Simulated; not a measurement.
How much do the gradients of Ti2Be17 depend on the method?

Cell: a Materials Project structure (computed, not necessarily an observed phase), taken as it stands.

```cif
data_Ti2Be17
_symmetry_space_group_name_H-M 'R-3m:H'
_symmetry_Int_Tables_number 166
_cell_length_a 7.3433
_cell_length_b 7.3433
_cell_length_c 10.7350
_cell_angle_alpha 90.000
_cell_angle_beta 90.000
_cell_angle_gamma 120.000
loop_
_atom_site_label
_atom_site_type_symbol
_atom_site_symmetry_multiplicity
_atom_site_Wyckoff_symbol
_atom_site_fract_x
_atom_site_fract_y
_atom_site_fract_z
Ti Ti 6 c 0.0000 0.0000 0.1636
Be3 Be 6 c 0.0000 0.0000 0.4009
Be5 Be 9 e 0.1667 0.3333 0.3333
Be8 Be 18 g 0.2956 0.2956 0.5000
Be14 Be 18 h 0.8308 0.1692 0.3221
```

One atom of each set is listed; the run and its k-mesh use a cell of 19 atoms with edges of 5.55, 5.55, 5.55 Å.

First run. Method: Kohn–Sham DFT, PBE, plane waves and PAW, scalar-relativistic, 420 eV cutoff, Γ-centred 6×6×6 k-points, Fermi–Dirac smearing 0.05 eV.

```
site  V_zz (10²¹ V/m²)     η
  Ti             0.072  0.00
 Be3             -0.22  0.00
 Be5              0.12  0.44
 Be8              0.27  0.93
Be14              0.12  0.54
```

Second run. The same atoms and settings, except that the functional is r2SCAN and the cutoff is 500 eV.

Question: Given the first result, estimate the second.

Answer: 

| site | V_zz | η | change of V_zz |
| --- | --- | --- | --- |
| Ti | 0.031 | 0.00 | -0.04 |
| Be3 | -0.19 | 0.00 | +0.03 |
| Be5 | 0.11 | 0.48 | -0.01 |
| Be8 | 0.25 | 0.96 | -0.02 |
| Be14 | 0.12 | 0.38 | 0.00 |

The largest change of V_zz is on Ti, from 0.072 to 0.031. Where |V_zz| stays above 0.1, η moves most on Be14, from 0.54 to 0.38.

The run finds no gap above 0.1 eV (a metal, or nearly one), so the gradients can move by 10 % or more with the k-mesh.

Of two timed runs behind this (inputs of 19 atoms), the shorter took 22 s of wall time and the longer 39 s, on one thread of Arm Neoverse V2. Launch command: `dft run input.yaml --threads 1 --pin off --max-ram 2560MiB --backend cpu --events-out ev --progress --plain --runs-dir out`. The hosts were shared with other jobs. The program was a development build.
